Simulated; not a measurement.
Write the native input for the program that does the following.

| Quantity | Value |
| --- | --- |
| Task | single point |
| Functional | PBE |
| Potentials or basis | built-in PAW |
| Cutoff | 420 eV (not typed: the program's choice for these potentials) |
| k mesh | 8 × 8 × 8 |
| Occupations | fermi-dirac, width 0.05 eV |
| Spin | collinear spin, ferromagnetic start |
| Starting moments | [3.0, 0.0, 0.0, 0.0, 0.0, 0.0] μB |

The system is Be5Fe.

```
CELL_PARAMETERS angstrom
0.00000 2.91931 2.91931
2.91931 0.00000 2.91931
2.91931 2.91931 0.00000
ATOMIC_POSITIONS crystal
Fe 0.75000 0.75000 0.75000
Be 0.50000 0.50000 0.50000
Be 0.12424 0.12424 0.62727
Be 0.62727 0.12424 0.12424
Be 0.12424 0.12424 0.12424
Be 0.12424 0.62727 0.12424
```

The cell comes from a database or a generator and needn't be the stable form of this composition.

The input as run:

input.yaml

```yaml
crystal:
  lattice:
    - [0.0, 2.9193054303, 2.9193054303]
    - [2.9193054303, 0.0, 2.9193054303]
    - [2.9193054303, 2.9193054303, 0.0]
  atoms:
    - { symbol: Fe, position: [0.75, 0.75, 0.75], spin: 3.0 }
    - { symbol: Be, position: [0.5, 0.5, 0.5] }
    - { symbol: Be, position: [0.12424429, 0.12424429, 0.62726713] }
    - { symbol: Be, position: [0.62726713, 0.12424429, 0.12424429] }
    - { symbol: Be, position: [0.12424429, 0.12424429, 0.12424429] }
    - { symbol: Be, position: [0.12424429, 0.62726713, 0.12424429] }
hamiltonian:
  xc: pbe
  pseudopotentials: { kind: paw }
magnetization:
  spin_polarized: true
kpoints:
  mp_grid: { grid: [8, 8, 8] }
scf:
  occupations: { method: fermi_dirac, width: 0.05 }
output:
  forces: true
  stress: true
  eigenvalues: true
  write_density: true
  write_potential: true
  elf: true
  volumetric_format: npy
```

Potentials or basis: built-in PAW.

The run is started by

```bash
$ dft run input.yaml --threads 2 --pin off --max-ram 5120MiB --backend cpu --events-out ev --progress --plain --runs-dir out
```

It gave:

```json
{
  "Pressure": "-0.9 GPa",
  "Largest force": "0.045 eV/Å",
  "Band gap on the k mesh": "none (metal or under the smearing width)",
  "Net moment": "1.47 μB per cell",
  "Absolute moment": "1.62 μB per cell",
  "Site moments": "Fe +1.36; Be +0.01, -0.00 μB"
}
```

Run time: 6.6 s on 2 threads of Arm Neoverse V1, on a shared host, peak memory 0.37 GiB.
